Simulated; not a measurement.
**ZrO2: a prediction, then the measurements**

Method: DFT PBE, scalar-relativistic, plane waves, PAW.

Settings: cutoff 420 eV, Γ-centred mesh 8×8×8 on the computed 3-atom cell, Gaussian smearing of 0.02 eV; no spin polarisation.

Relaxed structure:

```cif
data_structure
_symmetry_space_group_name_H-M 'P 1'
_symmetry_Int_Tables_number 1
_cell_length_a 3.6175
_cell_length_b 3.6175
_cell_length_c 3.6175
_cell_angle_alpha 60.000
_cell_angle_beta 60.000
_cell_angle_gamma 60.000
_cell_volume 33.47
loop_
_atom_site_label
_atom_site_type_symbol
_atom_site_fract_x
_atom_site_fract_y
_atom_site_fract_z
_atom_site_occupancy
Zr1 Zr 0.00000 0.00000 0.00000 1
O1 O 0.25000 0.25000 0.25000 1
O2 O 0.75000 0.75000 0.75000 1
```

* Space group: Fm-3m (No. 225)
* Volume per atom: 11.16 Å³
* Formation energy from the elements' standard states (uncorrected): -3.349 eV/atom
* Kohn–Sham band gap: 3.32 eV, indirect from X to Γ
* Orbital (Löwdin) character of the top 1 eV of the valence band: O 2p 93 %
* Orbital (Löwdin) character of the lowest 1 eV of the conduction band: Zr 4d 87 %, O 2p 11 %
* Electron masses at the edge by direction of the standard setting (m_e; one valley, along these axes only; no spin-orbit coupling): x: 2.1, 0.51; y: 2.1, 0.51; z: 2.1, 0.51
* Hole masses at the edge by direction of the standard setting (m_e; one valley, along these axes only; no spin-orbit coupling): x: 0.28; y: 3.2; z: 3.2
* Bader charge by site (e): Zr (1 in the cell) 2.63, O (2 in the cell) -1.32

**Against measurements.**

A measured lattice constant a of ZrO2 is 5.291 Å (2983 K; “Combined computational and experimental investigation of high temperature thermodynamics and structure of cubic ZrO2 and HfO2”, 2018, pmc:6175917); the calculated 5.116 Å falls short of it by 3.3 %. The calculation is for 0 K without zero-point motion.

The cell was reached from a generator's guess, though it ends in a space group that the Crystallography Open Database lists for this formula. Kohn–Sham gaps at this level usually fall short of measured ones. Löwdin shares on free-atom orbitals overweight diffuse shells in the empty bands.

Wall-clock times with 3 atoms in the input, where recorded: PBE cell relaxation, 4.3 s; PBE single point, 27 s. They ran on one thread of Arm Neoverse N1. Launch command: `dft run input.yaml --threads 1 --pin off --max-ram 2048MiB --backend cpu --events-out ev --progress --plain --runs-dir out`. Each time covers all that its run computed. The hosts were shared with other jobs. The program was a development build.
